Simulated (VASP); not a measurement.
Crystal: NiPt.

```
Pt Ni
1.0
     2.70994    0.00000    0.00000
     0.00000    2.70994    0.00000
     0.00000    0.00000    3.57832
Pt Ni
1 1
Direct
  0.00000 0.00000 0.00000
  0.50000 0.50000 0.50000
```

The cell comes from a database or a generator and needn't be the stable form of this composition.

- Program: VASP 6.6.1
- Task: relaxation of cell and atoms
- Functional: LDA
- Potentials or basis: VASP PAW LDA potentials, release 64 (Pt, Ni)
- Cutoff: 600 eV
- k mesh: 8 × 8 × 8
- Occupations: fermi-dirac, width 0.05 eV
- Spin: collinear spin, ferromagnetic start
- Starting moments: [0.0, 1.0] μB

At the start: pressure -11.6 GPa; volume 13.14 Å³/atom.

**Question.** Where does the relaxation end?

**Answer.** Over 9 steps the energy falls by 27.1 meV/atom and the volume is 12.45 Å³/atom (-5.2 %); space group P4/mmm (No. 123, to 0.05 Å); moment 0.00 μB per cell.

The path:
| step | energy change (eV) | largest force (eV/Å) | pressure (GPa) | volume (Å³) |
| --- | --- | --- | --- | --- |
| 1 | 0.0000 | 0.0000 | -11.62 | 26.28 |
| 2 | 0.1381 | 0.0000 | 31.32 | 22.82 |
| 3 | -0.0497 | 0.0000 | -0.83 | 25.00 |
| 4 | -0.0499 | 0.0000 | -0.09 | 24.93 |
| 5 | -0.0499 | 0.0000 | 0.23 | 24.91 |
| 6 | -0.0530 | 0.0000 | 0.59 | 24.86 |
| 7 | -0.0539 | 0.0000 | 1.00 | 24.81 |
| 8 | -0.0529 | 0.0000 | -2.15 | 25.08 |
| 9 | -0.0542 | 0.0000 | 0.02 | 24.90 |

Final structure:
```
CELL_PARAMETERS angstrom
2.68331 0.00000 0.00000
0.00000 2.68331 0.00000
0.00000 0.00000 3.45808
ATOMIC_POSITIONS crystal
Pt 0.00000 0.00000 0.00000
Ni 0.50000 0.50000 0.50000
```

The LDA cell relaxation behind this (2 atoms in its input) took 2.1 min of wall time on one MPI rank of Intel Xeon 6975P-C (Granite Rapids). The command was `mpirun -np 1 vasp_std > vasp.out`. The host was shared with other jobs.
